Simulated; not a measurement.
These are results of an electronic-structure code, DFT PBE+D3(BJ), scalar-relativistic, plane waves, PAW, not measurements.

Structure of PdBr2:

```yaml
crystal:
  lattice:
    - [6.34004, -1.97177, 0.28192]
    - [6.34004, 1.97177, 0.28192]
    - [-1.59140, 0.00000, 6.37409]
  atoms:
    - { symbol: Pd, position: [0.00000, 0.00000, 0.00000] }
    - { symbol: Pd, position: [0.00000, 0.00000, 0.50000] }
    - { symbol: Br, position: [0.94823, 0.32016, 0.30178] }
    - { symbol: Br, position: [0.67984, 0.05177, 0.19822] }
    - { symbol: Br, position: [0.05177, 0.67984, 0.69822] }
    - { symbol: Br, position: [0.32016, 0.94823, 0.80178] }
```

Plane waves to 420 eV, a k mesh through Γ of 10×10×6 on the computed 6-atom cell and Gaussian smearing (0.02 eV); no spin polarisation.

Levels along Γ–C | C2–Y2–Γ–M2–D | D2–A–Γ | L2–Γ–V2, in eV from a zero inside the gap, sorted by energy at each point. Points in fractions of the primitive reciprocal vectors: Γ (0.000 0.000 0.000), C (-0.275 0.275 0.000), C2 (-0.725 -0.275 0.000), Y2 (-0.500 -0.500 0.000), M2 (-0.500 -0.500 0.500), D (-0.735 -0.265 0.500), D2 (-0.265 0.265 0.500), A (0.000 0.000 0.500), L2 (-0.500 0.000 0.500), V2 (-0.500 0.000 0.000).
```csv
point,"k (1/Å, with 2π)",band 29,band 30,band 31,band 32,band 33,band 34,band 35
Γ,0.000,-1.42,-0.83,-0.59,-0.26,0.87,1.27,3.71
-,0.438,-1.07,-0.72,-0.62,-0.59,0.76,1.26,4.89
C,0.877,-0.82,-0.68,-0.53,-0.43,0.76,1.25,4.58
C2,0.877,-0.82,-0.68,-0.53,-0.43,0.76,1.25,4.58
-,1.235,-0.97,-0.69,-0.64,-0.62,1.02,1.25,5.10
Y2,1.593,-1.61,-0.79,-0.55,-0.53,1.17,1.31,5.13
-,1.846,-1.57,-0.78,-0.58,-0.37,1.02,1.32,4.39
Γ,2.098,-1.42,-0.83,-0.59,-0.26,0.87,1.27,3.71
-,2.413,-1.34,-0.91,-0.69,-0.43,0.68,0.75,4.57
M2,2.727,-0.95,-0.95,-0.82,-0.82,0.32,0.32,5.24
-,3.101,-0.99,-0.99,-0.79,-0.79,0.51,0.51,5.00
D,3.474,-1.04,-1.04,-0.65,-0.65,0.82,0.82,4.67
D2,3.474,-1.04,-1.04,-0.65,-0.65,0.82,0.82,4.67
-,3.897,-1.09,-1.09,-0.73,-0.73,1.03,1.03,5.50
A,4.320,-1.05,-1.05,-0.64,-0.64,1.07,1.07,5.30
-,4.564,-1.31,-0.94,-0.71,-0.35,0.88,1.25,4.36
Γ,4.808,-1.42,-0.83,-0.59,-0.26,0.87,1.27,3.71
L2,4.808,-1.03,-0.96,-0.70,-0.60,0.57,1.08,4.60
-,5.279,-1.03,-0.84,-0.76,-0.60,0.77,1.00,4.90
Γ,5.750,-1.42,-0.83,-0.59,-0.26,0.87,1.27,3.71
-,6.168,-1.05,-0.73,-0.62,-0.60,0.79,1.27,4.82
V2,6.586,-0.85,-0.82,-0.57,-0.42,0.69,1.31,4.69
```

Cost: 1 run of about 5.3 core-minutes, on Arm Neoverse V1 (shared hosts).